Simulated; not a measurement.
# Charge transition levels of the P on the In site in InP, term by term

Computed with DFT PBE, scalar-relativistic, plane waves, PAW. Settings: 420 eV cutoff, 2×2×2 k-mesh, shifted by half a step, Gaussian smearing of 0.01 eV, collinear spin in charge +1 alone.

Host crystal, relaxed:

```cif
data_structure
_symmetry_space_group_name_H-M 'P 1'
_symmetry_Int_Tables_number 1
_cell_length_a 4.2063
_cell_length_b 4.2063
_cell_length_c 6.9051
_cell_angle_alpha 90.000
_cell_angle_beta 90.000
_cell_angle_gamma 120.000
_cell_volume 105.80
loop_
_atom_site_label
_atom_site_type_symbol
_atom_site_fract_x
_atom_site_fract_y
_atom_site_fract_z
_atom_site_occupancy
In1 In 0.66667 0.33333 0.50017 1
In2 In 0.33333 0.66667 0.00017 1
P1 P 0.66667 0.33333 0.87483 1
P2 P 0.33333 0.66667 0.37483 1
```

The P on the In site was set at (0.667, 0.333, 0.500) of the host cell, in a supercell of 48 sites (1270 Å³), relaxed at fixed cell in each charge q. The host's Kohn–Sham gap is 0.50 eV and its static dielectric constant 14.2 (mean). For each charge: the supercell's free energy over the neutral one with q electrons exchanged at the valence band top, F(q) − F(0) + qE_v; the image-charge term; and the term that aligns the potential far from the defect with the host's.

| q | F(q) − F(0) + qE_v (eV) | image charge (eV) | alignment (eV) |
| --- | --- | --- | --- |
| +2 | -1.228 | 0.531 | -0.305 |
| +1 | -0.575 | 0.133 | -0.127 |
| 0 | 0.000 | 0.000 | 0.000 |

Task: Add the terms and find the levels between neighbouring charges, ε(q/q′) = [A(q′) − A(q)]/(q − q′), with and without the two corrections.

Result: A(q): -1.001 eV for +2, -0.570 eV for +1, 0.000 eV for 0.
```json
{"level": "(+2/+1)", "corrected (eV over E_v)": "0.43", "uncorrected (eV)": "0.65"}
{"level": "(+1/0)", "corrected (eV over E_v)": "0.57", "uncorrected (eV)": "0.57"}
```

As a check, a point charge in a simple cubic cell of this volume has q²αe²/(2εL) = 0.133 q² eV (e² = 14.40 eV Å, α = 2.837, L = 10.83 Å); the shape of the real cell and the anisotropy of ε can change it somewhat. The term grows as q², so it pushes donor levels down and acceptor levels up.

Task: Which of these charges is lowest with the Fermi level at the valence band top, at mid-gap and at the conduction band bottom?

Result: The line A(q) + qE_F that lies lowest gives the charge: +2 at E_F = 0.00 eV, +2 at E_F = 0.25 eV, +1 at E_F = 0.50 eV. (+1/0) falls outside this Kohn–Sham gap, so the change of charge isn't reached within it; the real gap is usually wider and may hold a localised level, while a level that comes from a carrier in the host's bands only marks the band edge and moves with it. Charges beyond those computed could lie lower near the band edges.

Task: The neutral defect forms at 2.25 eV with atoms taken from and returned to the elements. What are the formation energies at those three Fermi levels, and what share of sites would hold the defect at 1200 K with E_F at mid-gap, if the host still stood at that temperature?

Result: E_f = E_f(0) + A(q) + qE_F = 1.25, 1.75, 2.18 eV. In the dilute limit the share is exp(−E_f/k_BT) = exp(−1.747/0.1034) = 4.6×10⁻⁸, leaving out degeneracy and vibrational entropy. Both elements stand at their elemental potentials, a limit that the host or competing compounds often put out of reach. The small cell and the narrow Kohn–Sham gap leave errors of tenths of an eV or more, which change the share by orders of magnitude.

1 further run of this set didn't finish or converge.

Timing: 6 of the runs behind this needed 5.6 s to 11 min of wall time each (median 2.1 min), on 1 to 4 threads of Arm Neoverse V1 (where recorded). Among them: PBE single point, 33 s on 4 threads; PBE relaxation (3 runs), 3.6 to 11 min each on 4 threads. Launch command of the longest: `dft run input.yaml --threads 4 --pin off --max-ram 6144MiB --backend cpu --events-out ev --progress --plain --runs-dir out`. The times give a sense of scale, and aren't a controlled comparison. Some machines were shared, and the program was a development build.
